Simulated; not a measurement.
Runs of the program on AgI (Iodargyrite). Symmetry: P6_3mc, No. 186, hexagonal system. The conventional cell has a = 4.590 Å, b = 4.590 Å, c = 7.520 Å, α = 90.00°, β = 90.00°, γ = 120.00°. I (site symmetry 3m) has 4 Ag at 2.78 to 2.82 Å as nearest neighbours. Around Ag (site symmetry 3m) lie 4 I at 2.78 to 2.82 Å.

```tsv
task	level	potentials or basis	U	gap on the mesh (eV)	pressure (GPa)	largest force (eV/Å)
band structure	PBEsol	all-electron LAPW, scalar-relativistic	-	1.24	-0.7	0.08
density of states	PBEsol+U	all-electron LAPW, scalar-relativistic	Ag d U = 8 eV	1.94	0.3	0.10
band structure	PBEsol	all-electron LAPW, inner shells corrected to Dirac's equation	-	1.24	-0.7	0.08
density of states	PBEsol	all-electron LAPW, scalar-relativistic	-	1.24	-0.7	0.08
density of states	PBEsol+U	all-electron LAPW, scalar-relativistic	Ag d U = 6 eV	(a)	0.1	0.10
```

Alike in all rows: no spin polarisation; cell as given; k mesh 7 × 7 × 4; cutoff (eV) 236; smearing fermi-dirac 0.05 eV; basis error allowed 0.002 eV/atom.

Task: Fill in the values left out.

Result: (a) 1.82.

Caveats: spin-orbit coupling is left out, which moves the levels of the heavy elements; U is the effective U less J, on atomic orbitals that reach past the spheres (some runs).

A k mesh can miss the band edges, and the runs leave out spin-orbit coupling on Ag, I.

Run times: 5 timed runs behind this (inputs of 4 atoms) took 55 to 70 s of wall time each (median 65 s), on 2 threads of Intel Xeon at 2.5 GHz (Skylake/Cascade Lake). Launch command: `dft run input.yaml --threads 2 --pin off --max-ram 8192MiB --backend cpu --events-out ev --progress --plain --runs-dir out`. The hosts were shared, and the program was a development build.
